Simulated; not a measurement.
# SnP: stress in a strained cell, part 2 of 2

SnP is deformed so: equal xx and yy strain of +1 %. What stress and forces result, by LAPW, PAW and all-electron datasets made for the crystal?

DFT PBEsol; a database cell (COD). «Crystal datasets» are all-electron PAW datasets made for this crystal. The steps go on from the part before.

**5. All-electron PAW on datasets made for the crystal**

input.yaml

```yaml
crystal:
  lattice:
    - [-1.934655, 1.934655, 2.9815]
    - [1.934655, -1.934655, 2.9815]
    - [1.934655, 1.934655, -2.9815]
  atoms:
    - { symbol: Sn, position: [0.0, 0.0, 0.0] }
    - { symbol: P, position: [0.428, 0.428, 0.0] }
kpoints:
  mp_grid: { grid: [13, 13, 13] }
scf:
  occupations: { method: fermi_dirac, width: 0.05 }
hamiltonian:
  xc: pbesol
  pseudopotentials: { kind: all_electron, datasets: crystal }
output:
  forces: true
  stress: true
  eigenvalues: true
  efg: { contact_densities: true }
```

On the command line:

```bash
> dft run input.yaml --threads 1 --pin off --max-ram 3072MiB --backend cpu --events-out ev --progress --plain --runs-dir out
```

What it wrote:

```text
hamiltonian.pseudopotentials.datasets: crystal makes datasets for this crystal and solves the spheres of its atoms anew in each pass: cutoff 240.0 eV, the density's 960.0 eV; for an error of 0.50 meV an atom under PBE, 1.0 meV for the cell; an energy difference from a run of another recipe may be off by several times the error for the cell, under r2SCAN by more, where some 0.1 meV an atom stays at smaller errors; P in spheres of 1.175 Å, 5 of its electrons in bands; Sn in spheres of 1.376 Å, 14 of its electrons in bands
Sn: output.efg is read without spin–orbit coupling, which moves field gradients at and beside such atoms by some per cent and up to a factor of two; PAW files take it under magnetization.noncollinear and magnetization.spin_orbit
Engine: dft
Pseudopotentials: kind: all_electron
Pseudopotential: Sn, paw, valence charge 14, recommended cutoff 240 eV (normal), Koelling and Harmon's equation, gaussian nucleus
Pseudopotential: P, paw, valence charge 5, recommended cutoff 240 eV (normal), Koelling and Harmon's equation, gaussian nucleus
Functional definition: PBEsol
  exchange = pbesol_x
  correlation = pbesol_c
Crystal: 2 atoms, lattice volume = 44.638 Å³
Basis set: ecut = 240 eV, 371 PW (Γ), exchange–correlation on 48×48×48 points (8 copies of the dense FFT grid, shifted against one another)
Bands: 14, of which v1, the nominal top of the filled ones, is band 10 counted from 1 (9 counted from 0)
Symmetry: 8 space group operations
Space group: I4mm (ITA 107), of the structure as read, at distance tolerance 3.5e-5 Å
k-points: 196 of 2197 (time reversal used)
Non-local potential: Sn, projectors of the file, l = 0: 1, l = 1: 1, l = 2: 2
Non-local potential: P, projectors of the file, l = 0: 1, l = 1: 1
PAW form: soft (Blöchl's): semilocal exchange-correlation on the pseudo side does not see the compensation charge
PAW one-centre angular grid: Sn, 590 points (default); XC on its mesh's 1863 points in the sphere
PAW one-centre angular grid: P, 110 points (default); XC on its mesh's 1939 points in the sphere
Initial density: superposition of atomic densities (neutral atoms: chi_scale 0, normalization atom)
Initial wavefunctions: pseudopotential atomic-orbital guess
Functional: x = pbesol(κ = 0.804, μ = 0.12345679012345678), c = pbesol(β = 0.046)
iter 1 solved again at ethr=3.06e-3 eV; its pass at ethr=1.00e-1 eV (dr2=5.82e-1 eV) is discarded
SCF iter   1: F=—  HF=-177308.624545 eV  |F-HF|=—  |Δ(HF+E_count)|=         —  Δρ=2.84e-2  dr2=5.99e-1  ethr=3.06e-3  ⟨swp⟩=3.2  Hψ=15196  notcnv=0
preconditioner: auto → Kerker (q_TF=auto, 2.366 Å⁻¹)  [metal: Δε(μ)=0.020 eV  Ē_g=17.824 eV  σ=0.050 eV  W_gap=0.10  n_scr=14 (ndim 8)  ℏωp=24.2 eV  f_vac=0.001  D(μ)=0.51/eV (n_scr^D=0)]
SCF iter   2: F=—  HF=-177308.519514 eV  |F-HF|=—  |Δ(HF+E_count)|=   1.05e-1  Δρ=1.68e-2  dr2=1.85e-1  ethr=3.06e-3  ⟨swp⟩=2.0  Hψ=5488  notcnv=0
iter 3 solved again at ethr=4.99e-5 eV; its pass at ethr=9.75e-4 eV (dr2=9.48e-3 eV) is discarded
SCF iter   3: F=—  HF=-177308.473386 eV  |F-HF|=—  |Δ(HF+E_count)|=   4.61e-2  Δρ=4.58e-3  dr2=9.56e-3  ethr=4.99e-5  ⟨swp⟩=2.0  Hψ=12009  notcnv=0
SCF iter   4: F=—  HF=-177308.470835 eV  |F-HF|=—  |Δ(HF+E_count)|=   2.55e-3  Δρ=2.16e-3  dr2=2.13e-3  ethr=4.99e-5  ⟨swp⟩=2.0  Hψ=4657  notcnv=0
SCF iter   5: F=—  HF=-177308.470467 eV  |F-HF|=—  |Δ(HF+E_count)|=   3.68e-4  Δρ=2.85e-4  dr2=4.68e-5  ethr=1.12e-5  ⟨swp⟩=2.0  Hψ=6144  notcnv=0  defer=1
SCF iter   6: F=—  HF=-177308.470497 eV  |F-HF|=—  |Δ(HF+E_count)|=   3.00e-5  Δρ=1.09e-4  dr2=6.84e-6  ethr=2.46e-7  ⟨swp⟩=3.0  Hψ=6350  notcnv=0
SCF iter   7: F=—  HF=-177308.470495 eV  |F-HF|=—  |Δ(HF+E_count)|=   2.14e-6  Δρ=3.05e-5  dr2=5.81e-7  ethr=3.60e-8  ⟨swp⟩=3.0  Hψ=6414  notcnv=0
SCF iter   8: F=—  HF=-177308.470495 eV  |F-HF|=—  |Δ(HF+E_count)|=   1.35e-7  Δρ=1.64e-5  dr2=1.90e-7  ethr=3.06e-9  ⟨swp⟩=2.2  Hψ=4673  notcnv=0
SCF iter   9: F=-177308.470495 eV  HF=-177308.470495 eV  |F-HF|=1.95e-9  |Δ(HF+E_count)|=   1.62e-8  Δρ=3.68e-6  dr2=1.07e-8  ethr=1.00e-9  ⟨swp⟩=3.0  Hψ=5054  notcnv=0
SCF 1 converged in 9 iterations: F = -177308.470495 eV  dr2 = 1.07e-8
  Residual-converged pass: ⟨swp⟩=3.1  Hψ=6089  notcnv=0  max |occ|·‖R‖ = 5.2e-6 eV (tolerance 5.3e-6 eV)  dr2=1.01e-8  dr2_onsite=1.49e-9  max |Δocc| = 1.8e-9
SCF converged after 9 iterations
Free energy (F): -177308.470495 eV
Harris-Foulkes:  -177308.470495 eV  (|F-HF|=1.95e-9)
Internal energy: -177308.466632 eV  (E = F + TS)
E sigma→0 (E₀):  -177308.468564 eV
Entropy (-TS):   -0.003863 eV (-1.931 meV/atom)
Past the cutoff: the bands carry plane waves up to 1.75 times it, of which those up to 1.5 times it add -0.000260 eV an atom, each by itself; the spheres take 0.000464 eV an atom off the energy for waves past 1.75 times it
By the cutoff:   a pressure is off by up to 0.008 GPa (1.2 times the spheres' own share and the shells' term, over an atom's volume, and 0.004 GPa: a bound that held against runs at twice the plane waves)
Past the cutoffs: a stress includes 0.0016 GPa for waves and charges beyond them, in addition to the slope of what the spheres take
In the spheres:  the bands' charges fall short by 5.1e-7 e at most (sound up to 1e-3)
Fermi energy:    11.825044 eV
--- Per-component energies (eV) ---
  The terms above E_closure are by the made datasets' own strengths, without shells solved beside the bands.
--- Forces (eV/Å), atoms counted from 1 ---
  atom   1  Sn    -0.00000000    -0.00000000    -0.40803415
  atom   2  P      0.00000000     0.00000000     0.40803332
  max |Σ_I F_I| component: 8.29e-7 eV/Å
--- Stress (GPa, compression-positive) ---
       -3.279614       0.000000      -0.000000
        0.000000      -3.279614      -0.000000
       -0.000000       0.000000       1.977415
  P = ⅓ Tr σ = -1.5273 GPa (-15.273 kbar)
--- PAW observables at the nuclei: V_zz in 10²¹ V/m², potentials from the cell's mean, atoms counted from 1 ---
  atom   1  Sn V_zz =    -7.144583   η = 0.0000   by run symmetry: allowed
            electrostatic potential = -8170.608068 V   contact ρ = 1234510.111585 e/Å³
  atom   2  P  V_zz =    -2.261482   η = 0.0000   by run symmetry: allowed
            electrostatic potential = -1495.544644 V   contact ρ = 15980.608527 e/Å³
--- Band table (eV; the first three rows and the last of 196) ---
  k-point 0: bands = ["-9.6061", "-9.5939", "-9.5865", "-9.5724", "-9.5724", "-1.1849", "9.8852", "10.4924", "10.4924", "10.7359", "16.1590", "16.3777"]
  k-point 1: bands = ["-9.6052", "-9.5907", "-9.5885", "-9.5735", "-9.5706", "-1.0797", "8.8451", "10.2927", "10.5412", "11.7145", "15.7807", "16.0446"]
  k-point 2: bands = ["-9.6049", "-9.5926", "-9.5820", "-9.5763", "-9.5657", "-0.7660", "7.7719", "9.8038", "10.0496", "13.0300", "14.7617", "15.4199"]
  k-point 195: bands = ["-9.6447", "-9.6043", "-9.5763", "-9.5389", "-9.5381", "1.3783", "4.6653", "7.7104", "8.7606", "9.4219", "14.8243", "19.1760"]
```

It took 17 s on 1 thread of Intel Xeon 6975P-C (Granite Rapids), shared host; peak memory 0.71 GiB.

Read from it: pressure -1.53 GPa; no gap; largest force 0.408 eV/Å; Vzz Sn1 -7.14 (η = 0.00), P2 -2.26 (η = 0.00) (10²¹ V/m²).

**6. Stress and forces compared**

Stress (GPa, compression positive):

```csv
method,xx,yy,zz,yz,xz,xy
LAPW,-3.28,-3.28,1.98,0.00,0.00,0.00
PAW,-3.28,-3.28,1.99,0.00,0.00,0.00
crystal datasets,-3.28,-3.28,1.98,0.00,0.00,0.00
```

Forces (eV/Å):

```csv
atom,LAPW x,LAPW y,LAPW z,PAW x,PAW y,PAW z,crystal datasets x,crystal datasets y,crystal datasets z
Sn1,0.000,0.000,-0.408,0.000,0.000,-0.410,0.000,0.000,-0.408
P2,0.000,0.000,0.408,0.000,0.000,0.410,0.000,0.000,0.408
```

| method | pressure (GPa) | largest force (eV/Å) | Vzz Sn1 (10²¹ V/m²) | Vzz P2 (10²¹ V/m²) | SCF cycles, all passes |
| --- | --- | --- | --- | --- | --- |
| LAPW | -1.53 | 0.408 | – | – | 9 |
| PAW | -1.53 | 0.410 | -7.10 | -2.27 | 7 |
| crystal datasets | -1.53 | 0.408 | -7.14 | -2.26 | 9 |

**7. Outcome**

What follows sums up all 2 parts.

| quantity | value |
| --- | --- |
| pressure | LAPW -1.53, PAW -1.53, crystal datasets -1.53 GPa |
| largest shear or deviatoric stress (LAPW) | 3.50 GPa |

What this shows: The largest part of the stress beyond the pressure is 3.50 GPa in size, in the zz component; the atoms are carried along and not relaxed. No run of the undeformed cell stands beside it, so the pressure holds what the given cell had before the change. PAW: stress within 0.01 GPa of LAPW, forces within 2 meV/Å. Crystal datasets: stress within 0.01 GPa of LAPW, forces within 1 meV/Å.
